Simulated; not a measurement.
## TaRu: frozen-core PAW against all-electron methods

```
Ta Ru
1.0
     3.17884    0.00000    0.00000
     0.00000    3.17884    0.00000
     0.00000    0.00000    3.17884
Ta Ru
1 1
Cartesian
  1.5894 1.5894 1.5894
  0.0000 0.0000 0.0000
```

Atom numbers follow the list: Ta1, Ru2.

The conventional cell has a = 3.179 Å, b = 3.179 Å, c = 3.179 Å, α = 90.00°, β = 90.00°, γ = 90.00°. Ta (atom 1) is surrounded by 8 Ru at 2.75 Å. Ru (atom 2) has 8 Ta at 2.75 Å as nearest neighbours.

The cell is the one relaxed in the Materials Project (mp-12110), not relaxed further here; entries there can be hypothetical.

Spin polarisation is left out, and whether a magnetic state lies lower isn't shown here.

Spin–orbit coupling is left out, though it moves levels of the heavy atoms by tenths of an eV or more.

All numbers are computed: DFT, r2SCAN, PAW with the program's default frozen-core files, scalar-relativistic; DFT, r2SCAN, all-electron LAPW, scalar-relativistic.

For PAW: a Γ-centred 11×11×11 k mesh, Fermi–Dirac smearing of 0.03 eV, cutoff 500 eV, no spin polarisation; the PAW files were made with PBE, and the program remakes their frozen cores for this functional. LAPW targets a basis error of 1 meV/atom. The runs share mesh, smearing and spin set-up. Plane-wave (PAW) pressures include the program's estimate of the Pulay term.

Stress and pressure are positive in compression.

Levels count from the Fermi level.

PAW results:

```json
{"quantity": "pressure (GPa)", "PAW": "-5.94"}
{"quantity": "highest filled level at X (eV)", "PAW": "-0.069"}
{"quantity": "highest filled level at Γ (eV)", "PAW": "-2.605"}
{"quantity": "lowest empty level at Γ (eV)", "PAW": "1.026"}
{"quantity": "highest filled level at M (eV)", "PAW": "-0.391"}
{"quantity": "lowest empty level at M (eV)", "PAW": "0.084"}
```

**Question.** What does full-potential LAPW give for the same quantities?

**Answer.** 
```json
{"quantity": "pressure (GPa)", "LAPW": "-5.77"}
{"quantity": "highest filled level at X (eV)", "LAPW": "-0.069"}
{"quantity": "highest filled level at Γ (eV)", "LAPW": "-2.604"}
{"quantity": "lowest empty level at Γ (eV)", "LAPW": "1.028"}
{"quantity": "highest filled level at M (eV)", "LAPW": "-0.392"}
{"quantity": "lowest empty level at M (eV)", "LAPW": "0.084"}
```

Run times: of two timed runs behind this (inputs of 2 atoms), the shorter took 41 s of wall time and the longer 48 s, on one thread (processor not recorded). Launch command: `dft run input.yaml --threads 1 --pin off --max-ram 2048MiB --backend cpu --events-out ev --progress --plain --runs-dir out`. The program was a development build.
